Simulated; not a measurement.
# InPt under changes of volume

One of the cells (18.774 Å³/atom); the others are scaled copies at fixed shape and fractional positions:

```
CELL_PARAMETERS angstrom
1.58244 0.91362 4.32863
-1.58244 0.91362 4.32863
0.00000 -1.82725 4.32863
ATOMIC_POSITIONS crystal
Pt 0.00000 0.00000 0.00000
In 0.50000 0.50000 0.50000
```

The cell comes from a database or a generator and needn't be the stable form of this composition.

* Program: an electronic-structure code
* Functional: PBE
* Potentials or basis: all-electron LAPW, scalar-relativistic
* Cutoff: 273 eV (chosen from the basis error)
* Basis error allowed: 0.0005 eV/atom
* k mesh: 10 × 10 × 10
* Occupations: fermi-dirac, width 0.05 eV
* Spin: no spin polarisation

```csv
volume (Å³/atom),energy over the lowest point (meV/atom),pressure (GPa)
17.648,28.09,9.1
18.023,11.21,5.5
18.399,2.16,2.4
18.774,0.00,-0.4
19.150,3.88,-2.8
19.525,13.06,-4.9
19.901,?,?
```

**Question.** What does the run at 19.901 Å³/atom give?

**Answer.** Energy over the lowest point 26.88 meV/atom; pressure -6.8 GPa.

Worked out: A Birch-Murnaghan fit of order 3 (a polynomial in V^(-2/3)) to the other rows has its minimum at 18.71 Å³/atom with B0 = V·E''(V) = 131 GPa and B' = 5.5 at fixed shape and positions, which overstates the stiffness. It gives 26.91 meV/atom at 19.901 Å³/atom, against the run's 26.88, and -dE/dV = -6.8 GPa, against -6.8.

Energies are extrapolated to zero smearing.

Timing: 7 timed runs behind this (PBE single point; inputs of 2 atoms) took 59 to 64 s of wall time each (median 60 s), on one thread of Intel Xeon Platinum 8488C (Sapphire Rapids). Launch command: `dft run input.yaml --threads 1 --pin off --max-ram 3072MiB --backend cpu --events-out ev --progress --plain --runs-dir out`. The hosts were shared, so the times are rough. The program was a development build.
